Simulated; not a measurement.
**TlBiS2: one input, then a changed one**

Structure: COD 2209681, as refined from experiment and not relaxed.

First run: DFT, PBE, all-electron PAW with datasets made for the crystal, scalar-relativistic.

Command: `dft run input.yaml --threads 1 --pin off --max-ram 3072MiB --backend cpu --events-out ev --progress --plain --runs-dir out` The run took about 39 s on 1 thread of a shared machine.

```yaml
crystal:
  lattice:
    - [2.0520489479, 1.1847510124, 7.29067]
    - [-2.0520489479, 1.1847510124, 7.29067]
    - [0.0, -2.3695020249, 7.29067]
  atoms:
    - { symbol: Tl, position: [0.5, 0.5, 0.5] }
    - { symbol: Bi, position: [0.0, 0.0, 0.0] }
    - { symbol: S, position: [0.2624, 0.2624, 0.2624] }
    - { symbol: S, position: [0.7376, 0.7376, 0.7376] }
kpoints:
  mp_grid: { grid: [8, 8, 8] }
  band_path:
    path:
      - [0.0, 0.0, 0.0]
      - [0.5, 0.5, 0.5]
      - [0.8157286574, 0.1842713426, 0.5]
      - [0.5, -0.1842713426, 0.1842713426]
      - [0.5, 0.0, 0.0]
      - [0.0, 0.0, 0.0]
      - [0.3421356713, -0.3421356713, 0.0]
      - [0.6578643287, 0.0, 0.3421356713]
      - [0.5, 0.0, 0.5]
    npoints: 8
scf:
  occupations: { method: fermi_dirac, width: 0.03 }
hamiltonian:
  xc: pbe
  pseudopotentials: { kind: all_electron, datasets: crystal }
output:
  forces: true
  stress: true
  eigenvalues: true
  efg: { contact_densities: true }
```

Result: converged; pressure 2.35 GPa; largest force 0.117 eV/Å; gap on the k mesh 0.35 eV; 9 SCF iterations.

No spin–orbit coupling, which matters for the heavy atoms here.

The input is then changed:

```diff
@@ -10,5 +10,5 @@
     - { symbol: S, position: [0.7376, 0.7376, 0.7376] }
 kpoints:
-  mp_grid: { grid: [8, 8, 8] }
+  mp_grid: { grid: [10, 10, 10] }
   band_path:
     path:
@@ -33,3 +33,4 @@
   eigenvalues: true
   efg: { contact_densities: true }
+accuracy: low
```

Q: Predict the outcome of the changed run.

A: It was refused before any iteration. The program says:
```
Error: hamiltonian.pseudopotentials.datasets: crystal, beside a feature not held to (accuracy, as the run sets its own cutoffs) — the datasets of this kind: all_electron run are made for its crystal, and no such run has been held to what stands beside, or a reason given rules it out; change each as told or leave it out, or set another kind (and leave the keys of all_electron out)
```
